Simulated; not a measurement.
Runs of the program on BaO2. The structure is tetragonal, space group I4/mmm (No. 139). The conventional cell has a = 3.802 Å, b = 3.802 Å, c = 6.779 Å, α = 90.00°, β = 90.00°, γ = 90.00°. Around Ba (site symmetry 4/mmm) lie 10 O at 2.65 to 2.79 Å. O (site symmetry 4mm) is surrounded by 1 O at 1.48 Å.

```csv
task,level,spin,cell,k mesh,points for each segment of the path,gap on the mesh (eV),pressure (GPa),relaxed volume (Å³/atom),largest force (eV/Å)
relaxation of cell and atoms,RPBE,off,relaxed,10 × 10 × 10,-,2.53,0.0,17.86,0.01
relaxation of cell and atoms,PBEsol,off,relaxed,10 × 10 × 10,-,(a),0.0,16.03,-
band structure,PBEsol,off,as given,10 × 10 × 10,14,(c),-1.8,-,0.27
band structure,LDA,"SOC, no magnetisation",as given,7 × 7 × 7,14,2.12,-5.2,-,0.57
band structure,RPBE,off,as given,10 × 10 × 10,14,2.41,6.4,-,0.25
band structure,PBEsol,"SOC, no magnetisation",as given,7 × 7 × 7,14,2.18,-1.8,-,(d)
band structure,LDA,off,as given,10 × 10 × 10,14,2.05,-5.2,-,0.58
relaxation of cell and atoms,LDA,off,relaxed,10 × 10 × 10,-,1.93,0.0,(b),-
```

Alike in all rows: potentials or basis built-in PAW; cutoff (eV) 420; smearing fermi-dirac 0.05 eV.

Fill in the values left out.

(a) 2.06; (b) 15.43; (c) 2.10; (d) 0.26.

Caveats: the PAW data sets come from PBE, with cores solved anew for the run's functional, which leaves a small shift of forces and pressure; spin-orbit coupling is left out, which moves the levels of the heavy elements (some runs); the plane-wave basis is chosen anew once the cell has moved, so the energies of steps on either side of that aren't comparable (some runs); the k mesh misses the band edges, so the gap on the mesh is wider than the one along the path (some runs).

A k mesh can miss the band edges, and rows without SOC leave out spin-orbit coupling on Ba.

Runs at the PBE level aren't shown here.

Cost: 8 timed runs behind this (inputs of 3 atoms) took 6.3 to 37 s of wall time each (median 28 s), on one thread of Intel Xeon at 2.3 GHz. Among them: LDA band structure, 6.3 s; RPBE band structure, 6.4 s; LDA cell relaxation, 26 s; PBEsol cell relaxation, 30 s; PBEsol band structure with spin-orbit coupling, 35 s; LDA band structure with spin-orbit coupling, 37 s. Launch command: `dft run input.yaml --threads 1 --pin off --max-ram 3584MiB --backend cpu --events-out ev --progress --plain --runs-dir out`. This isn't a like-for-like benchmark. The hosts were shared, and the program was a development build.
